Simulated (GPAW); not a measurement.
A run of GPAW 26.7.0 is set up as follows.

Contents of run.py:

```python
from ase.dft.bandgap import bandgap
from ase.io import read, write
from ase.units import GPa
from gpaw import GPAW, PW

atoms = read('SrGaSnH.xyz')

calc = GPAW(mode=PW(600),
            xc='RPBE',
            kpts={'size': (7, 7, 5), 'gamma': True},
            occupations={'name': 'methfessel-paxton', 'order': 0, 'width': 0.05},
            nbands=26,
            convergence={'density': 1e-05, 'energy': 1e-05},
            maxiter=150,
            txt='gpaw.txt')
atoms.calc = calc
energy = atoms.get_potential_energy()
forces = atoms.get_forces()
stress = atoms.get_stress()
calc.write('gs.gpw')
write('result.traj', atoms)
print(f'Energy: {energy:.6f} eV')
print('Forces (eV/A):')
print(forces.round(4))
print('Stress (GPa):', (stress / GPa).round(3))
print('Fermi level:', round(calc.get_fermi_level(), 4), 'eV')
print(f'Gap: {bandgap(calc)[0]:.4f} eV, direct: {bandgap(calc, direct=True)[0]:.4f} eV')
```

File SrGaSnH.xyz:

```xyz
4
Lattice="4.4829000000 0.0000000000 0.0000000000 -2.2414500000 3.8823052826 0.0000000000 0.0000000000 0.0000000000 5.1912000000" Properties=species:S:1:pos:R:3 pbc="T T T"
Sn    -0.0000000002      2.5882035219      2.3469415200
Sr     0.0000000000      0.0000000000      0.0000000000
Ga     2.2414500002      1.2941017607      3.1178347200
H      2.2414500002      1.2941017607      4.8620779200
```

Potentials or basis: the program's PAW data sets (release 1.2.1) made for this functional, pw.

Run with:

```console
$ OMP_NUM_THREADS=1 python run.py
```

Problem. Predict the largest force.

Solution. 0.274 eV/Å.

Problem. Predict the pressure.

Solution. 1.9 GPa.

Problem. What does it give for the band gap on the k mesh?

Solution. 0.57 eV, indirect (least direct gap 0.76 eV).

Stress tensor (GPa, compression positive):
```
1.86 0.00 0.00
0.00 1.86 0.00
0.00 0.00 2.12
```

Caveat: spin-orbit coupling is left out, which moves the levels of the heavy elements; an odd mesh through Γ misses points on the zone boundary, where band edges often lie.

Cost: the RPBE single point behind this (4 atoms in its input) took 57 s on one thread of Arm Neoverse V1. The host was shared with other jobs.
